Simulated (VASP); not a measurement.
# Rb8H7 (a cell with a defect) in VASP: a series of runs

The runs below take Rb8H7 (a cell with a defect) through single point, with PBE.

Program: VASP 6.6.1. These are calculated values, not measurements. Logs are shortened: lines on timing, memory, paths and dates and some standing lists are left out, and cuts for length are marked.

## (1) The cell of the first run

The cell holds a defect, 15 atoms: a = 8.548 Å, b = 8.548 Å, c = 8.548 Å, α = 60.00°, β = 60.00°, γ = 60.00°.

## (2) Single point, PBE (H vacancy, atoms relaxed)

File INCAR:

```
PREC = Accurate
ENCUT = 520
EDIFF = 1E-7
ISMEAR = 0
SIGMA = 0.05
LREAL = Auto
LASPH = T
NELM = 100
ALGO = Fast
ISIF = 2
LWAVE = F
LCHARG = F
GGA = PE
NBANDS = 52
```

File KPOINTS:

```
Automatic mesh
0
Gamma
  4 4 4
```

File POSCAR:

```
Rb8H7
1.0
    0.0000000000      6.0443758296      6.0443758296
    6.0443758296      0.0000000000      6.0443758296
    6.0443758296      6.0443758296      0.0000000000
Rb H
8 7
Direct
   -0.0070926701      0.5070926701      0.5070926701
   -0.0070926701      0.5070926701     -0.0070926701
   -0.0070926701     -0.0070926701      0.5070926701
    0.0000000000      0.0000000000      0.0000000000
    0.5000000000      0.5000000000      0.5000000000
    0.5070926701      0.5070926701     -0.0070926701
    0.5070926701     -0.0070926701      0.5070926701
    0.5070926701     -0.0070926701     -0.0070926701
    0.2500000000      0.2500000000      0.7500000000
    0.2500000000      0.7500000000      0.2500000000
    0.2500000000      0.7500000000      0.7500000000
    0.7500000000      0.2500000000      0.2500000000
    0.7500000000      0.2500000000      0.7500000000
    0.7500000000      0.7500000000      0.2500000000
    0.7500000000      0.7500000000      0.7500000000
```

Potentials or basis: VASP PAW PBE potentials, release 64 (Rb_sv, H).

Started as:

```sh
$ cat potpaw_PBE.64/Rb_sv/POTCAR potpaw_PBE.64/H/POTCAR > POTCAR
$ mpirun -np 1 vasp_std > vasp.out
```

OUTCAR:

```text
PREC = Accurate
   ENCUT = 520
   EDIFF = 1E-7
   ISMEAR = 0
   LREAL = Auto
   LASPH = T
   NELM = 100
   ISIF = 2
   GGA = PE

 ion  position               nearest neighbor table
   1  0.993  0.507  0.507-  15 2.94  10 3.02  13 3.02  14 3.02   9 3.02   3 4.15   6 4.15   7 4.15
                             2 4.15   5 4.27   5 4.27   4 4.27   4 4.27   2 4.40   6 4.40   3 4.40
   2  0.993  0.507  0.993-  15 2.94  11 3.02  12 3.02  14 3.02   9 3.02   3 4.15   6 4.15   8 4.15
                             1 4.15   5 4.27   4 4.27   5 4.27   4 4.27   6 4.40   8 4.40   3 4.40
   3  0.993  0.993  0.507-  15 2.94  11 3.02  12 3.02  13 3.02  10 3.02   2 4.15   7 4.15   8 4.15
                             1 4.15   5 4.27   4 4.27   5 4.27   4 4.27   2 4.40   8 4.40   1 4.40
   4  0.000  0.000  0.000-   9 3.02  10 3.02  11 3.02  12 3.02  13 3.02  14 3.02   1 4.27   3 4.27
                             7 4.27   2 4.27   3 4.27   8 4.27   6 4.27   7 4.27   8 4.27   1 4.27
   5  0.500  0.500  0.500-   9 3.02  10 3.02  11 3.02  12 3.02  13 3.02  14 3.02   1 4.27   6 4.27
                             7 4.27   2 4.27   6 4.27   8 4.27   3 4.27   7 4.27   8 4.27   1 4.27
   6  0.507  0.507  0.993-  15 2.94  11 3.02  12 3.02  13 3.02  10 3.02   2 4.15   7 4.15   8 4.15
                             1 4.15   5 4.27   5 4.27   4 4.27   4 4.27   8 4.40   1 4.40   2 4.40
   7  0.507  0.993  0.507-  15 2.94  11 3.02  12 3.02  14 3.02   9 3.02   3 4.15   6 4.15   8 4.15
                             1 4.15   5 4.27   5 4.27   4 4.27   4 4.27   8 4.40   1 4.40   3 4.40
   8  0.507  0.993  0.993-  15 2.94  10 3.02  13 3.02  14 3.02   9 3.02   3 4.15   6 4.15   7 4.15
                             2 4.15   5 4.27   4 4.27   5 4.27   4 4.27   7 4.40   2 4.40   3 4.40
   9  0.250  0.250  0.750-   4 3.02   5 3.02   1 3.02   2 3.02   7 3.02   8 3.02
  10  0.250  0.750  0.250-   4 3.02   5 3.02   1 3.02   3 3.02   6 3.02   8 3.02
  11  0.250  0.750  0.750-   4 3.02   5 3.02   2 3.02   3 3.02   6 3.02   7 3.02
  12  0.750  0.250  0.250-   4 3.02   5 3.02   2 3.02   3 3.02   6 3.02   7 3.02
  13  0.750  0.250  0.750-   4 3.02   5 3.02   1 3.02   3 3.02   6 3.02   8 3.02
  14  0.750  0.750  0.250-   4 3.02   5 3.02   1 3.02   2 3.02   7 3.02   8 3.02
  15  0.750  0.750  0.750-   1 2.94   2 2.94   3 2.94   6 2.94   7 2.94   8 2.94

  LATTYP: Found a face centered cubic cell.
 ALAT       =    12.0887516592

  Lattice vectors:

 A1 = (   0.0000000000,   6.0443758296,   6.0443758296)
 A2 = (   6.0443758296,   0.0000000000,   6.0443758296)
 A3 = (   6.0443758296,   6.0443758296,   0.0000000000)

Analysis of symmetry for initial positions (statically):
=====================================================================
 Subroutine PRICEL returns:
 Original cell was already a primitive cell.

 Routine SETGRP: Setting up the symmetry group for a
 face centered cubic supercell.

 Subroutine GETGRP returns: Found 48 space group operations
 (whereof 24 operations were pure point group operations)
 out of a pool of 48 trial point group operations.

The static configuration has the point symmetry T_d .
 The point group associated with its full space group is O_h .

Analysis of symmetry for dynamics (positions and initial velocities):
=====================================================================
 Subroutine PRICEL returns:
 Original cell was already a primitive cell.

 Routine SETGRP: Setting up the symmetry group for a
 face centered cubic supercell.

 Subroutine GETGRP returns: Found 48 space group operations
 (whereof 24 operations were pure point group operations)
 out of a pool of 48 trial point group operations.

The dynamic configuration has the point symmetry T_d .
 The point group associated with its full space group is O_h .

 Subroutine INISYM returns: Found 48 space group operations
 (whereof 24 operations are pure point group operations),
 and found     1 'primitive' translations

----------------------------------------------------------------------------------------

                                     Primitive cell

  volume of cell :     441.6562

  direct lattice vectors                    reciprocal lattice vectors
     0.000000000  6.044375830  6.044375830    -0.082721527  0.082721527  0.082721527
     6.044375830  0.000000000  6.044375830     0.082721527 -0.082721527  0.082721527
     6.044375830  6.044375830  0.000000000     0.082721527  0.082721527 -0.082721527

[... 57 lines left out ...]
     0.000000000  0.000000000  0.000000000

 Subroutine IBZKPT returns following result:
 ===========================================

 Found      8 irreducible k-points:

 Following reciprocal coordinates:
            Coordinates               Weight
  0.000000  0.000000  0.000000      1.000000
  0.250000  0.000000  0.000000      8.000000
  0.500000  0.000000  0.000000      4.000000
  0.250000  0.250000  0.000000      6.000000
  0.500000  0.250000  0.000000     24.000000
 -0.250000  0.250000  0.000000     12.000000
  0.500000  0.500000  0.000000      3.000000
 -0.250000  0.500000  0.250000      6.000000
   k-points           NKPTS =      8   k-points in BZ     NKDIM =      8   number of bands    NBANDS=     52
   number of dos      NEDOS =    301   number of ions     NIONS =     15
   total plane-waves  NPLWV = 262144
   dimension x,y,z NGX =    64 NGY =   64 NGZ =   64
   dimension x,y,z NGXF=   128 NGYF=  128 NGZF=  128
   ions per type =               8   7
   NGX,Y,Z   is equivalent  to a cutoff of  12.45, 12.45, 12.45 a.u.
   NGXF,Y,Z  is equivalent  to a cutoff of  24.89, 24.89, 24.89 a.u.
 SYSTEM =  unknown system
   PREC   = accura    normal or accurate (medium, high low for compatibility)
   ISTART =      0    job   : 0-new  1-cont  2-samecut
   ICHARG =      2    charge: 1-file 2-atom 10-const
   ISPIN  =      1    spin polarized calculation?
   LNONCOLLINEAR =      F non collinear calculations
   LSORBIT =      F    spin-orbit coupling
   LASPH  =      T    aspherical Exc in radial PAW
   ENCUT  =  520.0 eV  38.22 Ry    6.18 a.u.  15.89 15.89 15.89*2*pi/ulx,y,z
   NELM   =    100;   NELMIN=  2; NELMDL= -5     # of ELM steps
   EDIFF  = 0.1E-06   stopping-criterion for ELM
   LREAL  =      T    real-space projection
   EDIFFG = 0.1E-05   stopping-criterion for IOM
   NSW    =      0    number of steps for IOM
   IBRION =     -1    ionic relax: 0-MD 1-quasi-New 2-CG
   NFREE  =      0    steps in history (QN), initial steepest desc. (CG)
   ISIF   =      2    stress and relaxation
   ISYM   =      2    0-nonsym 1-usesym 2-fastsym
   POTIM  = 0.5000    time-step for ionic-motion
   TEBEG  =    0.0;   TEEND  =   0.0 temperature during run
   PSTRESS=    0.0 pullay stress
   NELECT =      79.0000    total number of electrons
   NUPDOWN=      -1.0000    fix difference up-down
   EMIN   =  10.00;   EMAX   =-10.00  energy-range for DOS
   EFERMI =   0.00;   METHOD = LEGACY
   ISMEAR =     0;   SIGMA  =   0.05  broadening in eV -4-tet -1-fermi 0-gaus
   EFERMI_NEDOS =   21; number of points for ismear=-14 and -15
   IALGO  =     68    algorithm
   IMIX   =      4    mixing-type and parameters
     AMIX     =   0.40;   BMIX     =  1.00
     AMIX_MAG =   1.60;   BMIX_MAG =  1.00
  volume/ion in A,a.u.               =      29.44       198.70
  Fermi-wavevector in a.u.,A,eV,Ry     =   0.922407  1.743096 11.576299  0.850834
  Thomas-Fermi vector in A             =   2.047930
   LORBIT       =      0    0 simple, 1 ext, 2 COOP (PROOUT), +10 PAW based schemes
   GGA     = PE    functional components
   LHFCALC =     F    Hartree Fock is set to
   AEXX    =    0.0000 exact exchange contribution
   IVDW    =     0    specifies the selected vdW correction
   LEPSILON=     F    determine dielectric tensor
   LRPA    =     F    only Hartree local field effects (RPA)
 non-spin polarized calculation
 RMM-DIIS sequential band-by-band and
 Gauss-broadening in eV      SIGMA  =   0.05
  energy-cutoff  :      520.00
  volume of cell :      441.66
 maximum number of plane-waves:     11935
   NGX = 31   NGY = 31   NGZ = 31

 number of electron      78.9999998 magnetization

 Free energy of the ion-electron system (eV)
  ---------------------------------------------------
  ext. energy  EPLUGINS =         0.00000000
  ---------------------------------------------------
  free energy    TOTEN  =       -32.63908001 eV

  energy without entropy =      -32.61816124  energy(sigma->0) =      -32.62862063

 E-fermi :   1.3536     XC(G=0):  -6.9788

 val. band max:        1.3405746448   @ k =   0.5000   0.0000   0.0000
 cond. band min:       1.3551588426   @ k =  -0.2500   0.2500   0.0000
 fundamental gap:      0.0145841978
 Fermi energy:         1.3535656889

 k-point     1 :       0.0000    0.0000    0.0000
  band No.  band energies     occupation
      1     -27.2868      2.00000
      2     -27.2573      2.00000
      3     -27.2573      2.00000
      4     -27.2573      2.00000
      5     -27.2446      2.00000
      6     -27.2446      2.00000
[... 421 lines left out ...]
     50       3.8245      0.00000
     51       3.8690      0.00000
 [bands above 51 left out]

------------------------ aborting loop because EDIFF is reached ----------------------------------------

  FORCE on cell =-STRESS in cart. coord.  units (eV):
  Direction    XX          YY          ZZ          XY          YZ          ZX
  --------------------------------------------------------------------------------------
  -------------------------------------------------------------------------------------
  Total        1.3350222      1.3350222      1.3350222      0.0000000      0.0000000      0.0000000
  in kB        4.8430027      4.8430027      4.8430027      0.0000000      0.0000000      0.0000000
  external PRESSURE =       4.8430027 kB  Pullay stress =       0.0000000 kB

 VOLUME and BASIS-vectors are now :
 -----------------------------------------------------------------------------
  energy-cutoff  :      520.00
  volume of cell :      441.66
      direct lattice vectors                 reciprocal lattice vectors
     0.000000000  6.044375830  6.044375830    -0.082721527  0.082721527  0.082721527
     6.044375830  0.000000000  6.044375830     0.082721527 -0.082721527  0.082721527
     6.044375830  6.044375830  0.000000000     0.082721527  0.082721527 -0.082721527

 POSITION                                       TOTAL-FORCE (eV/Angst)
 -----------------------------------------------------------------------------------
      6.13012      9.06656      9.06656        -0.011648      0.000000      0.000000
      9.06656     12.00301      9.06656         0.000000      0.011648      0.000000
      9.06656      9.06656     12.00301         0.000000      0.000000      0.011648
      0.00000      0.00000      0.00000         0.000000      0.000000      0.000000
      6.04438      6.04438      6.04438         0.000000      0.000000      0.000000
      9.06656      9.06656      6.13012         0.000000      0.000000     -0.011648
      9.06656      6.13012      9.06656         0.000000     -0.011648      0.000000
     12.00301      9.06656      9.06656         0.011648      0.000000      0.000000
      6.04438      6.04438      3.02219         0.000000      0.000000      0.000000
      6.04438      3.02219      6.04438         0.000000      0.000000      0.000000
      9.06656      6.04438      6.04438         0.000000      0.000000      0.000000
      3.02219      6.04438      6.04438         0.000000      0.000000      0.000000
      6.04438      9.06656      6.04438         0.000000      0.000000      0.000000
      6.04438      6.04438      9.06656         0.000000      0.000000      0.000000
      9.06656      9.06656      9.06656         0.000000      0.000000      0.000000
 -----------------------------------------------------------------------------------
    total drift:                                0.000000      0.000000      0.000000

  FREE ENERGIE OF THE ION-ELECTRON SYSTEM (eV)
  ---------------------------------------------------
  free  energy   TOTEN  =       -32.6390800084 eV

  energy  without entropy=      -32.6181612439  energy(sigma->0) =      -32.62862063
```

Run time: 9.5 min. Hardware: 1 thread of Intel Xeon Platinum 8488C (Sapphire Rapids), shared host; peak memory 0.61 GiB.

Results:

- Free energy: -32.6391 eV
- Pressure: 0.5 GPa
- Largest force: 0.012 eV/Å
- Band gap on the k mesh: none (metal or under the smearing width)

Forces on the atoms (eV/Å):
```
Rb  -0.012  0.000  0.000
Rb   0.000  0.012  0.000
Rb   0.000  0.000  0.012
Rb   0.000  0.000  0.000
Rb   0.000  0.000  0.000
Rb   0.000  0.000 -0.012
Rb   0.000 -0.012  0.000
Rb   0.012  0.000  0.000
H    0.000  0.000  0.000
H    0.000  0.000  0.000
H    0.000  0.000  0.000
H    0.000  0.000  0.000
H    0.000  0.000  0.000
H    0.000  0.000  0.000
H    0.000  0.000  0.000
```

(Part 1 of 2 ends here.)
